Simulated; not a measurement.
Computed with DFT PBE, scalar-relativistic, plane waves, PAW. All cells share a 420 eV cutoff and Γ-centred k meshes spaced at most about 0.3 Å⁻¹ (about 0.25 or finer for metals, 2π included). No spin polarisation.

Each guess is relaxed in cell and atoms at zero pressure, on a coarse mesh first where it starts far from rest and then on a converged one. The steps can't lower the symmetry of the start, but it can rise. Energies are static (0 K, no zero-point motion).

Two unrelaxed guesses for In₃SbTe₂:

A.

```xyz
6
Lattice="6.3162 0.0000 0.0000 -3.1581 5.4699 0.0000 0.0000 0.0000 6.0091" Properties=species:S:1:pos:R:3 pbc="T T T"
In    3.1581    0.0000    5.5231
In   -1.5790    2.7350    5.5231
In    1.5790    2.7350    5.5231
Sb    0.0000    0.0000    1.4469
Te    0.0000    3.6466    1.1039
Te    3.1581    1.8233    1.1039
```

B.

```xyz
6
Lattice="5.1635 0.0000 0.0000 -2.5818 4.4718 0.0000 0.0000 0.0000 8.2480" Properties=species:S:1:pos:R:3 pbc="T T T"
In    2.5818    0.0000    4.1240
In   -1.2909    2.2359    4.1240
In    1.2909    2.2359    4.1240
Sb    0.0000    0.0000    4.1240
Te    0.0000    2.9812    0.0000
Te    2.5818    1.4906    0.0000
```

Question: Which guess leads to the lower structure, and by how much?

Answer: B ends lower, by 87 meV/atom. A: P6mm at 34.6 Å³/atom → P6mm at 32.2 Å³/atom; B: P6/mmm at 31.7 Å³/atom → P6/mmm at 33.7 Å³/atom. Counting Sb or Te atoms around In (for each partner element, those within 1.25 times its shortest distance or 1.15 times the sum of covalent radii, where it is the nearest in units of that sum or under 1.3; a plus sign parts groups by distance over the sum of covalent radii; the shortest distance is added where it exceeds 1.18 times the sum of covalent radii), the end of A has In 4 from 3.3 Å and the end of B has In 4+2. End of A. Conventional cell: a = 6.068 Å, c = 6.062 Å. In is surrounded by 4 In at 3.03 Å, 2 Te at 3.34 Å, 2 Te at 3.66 Å and 2 Sb at 3.86 Å; Sb is surrounded by 6 Te at 3.53 Å and 6 In at 3.86 Å; Te is surrounded by 3 In at 3.34 Å, 3 Te at 3.50 Å, 3 Sb at 3.53 Å and 3 In at 3.66 Å. End of B. Conventional cell: a = 7.189 Å, c = 4.524 Å. In has 4 Te at 3.07 Å, 2 Sb at 3.59 Å and 4 In at 3.59 Å; Sb has 6 In at 3.59 Å; Te is surrounded by 6 In at 3.07 Å.

Ends held by symmetry can be saddle points. Neither end is the lowest form computed: that has space group Immm (No. 71), is reached from a Materials Project cell and lies 0.33 eV/atom below the better end. Even the lowest of the cells shown lies +0.12 eV/atom against the elements. These runs have no spin–orbit coupling, which can matter for Sb and Te. Some structure types and database cells were kept out of the candidates from the start, so a known form may be missing.
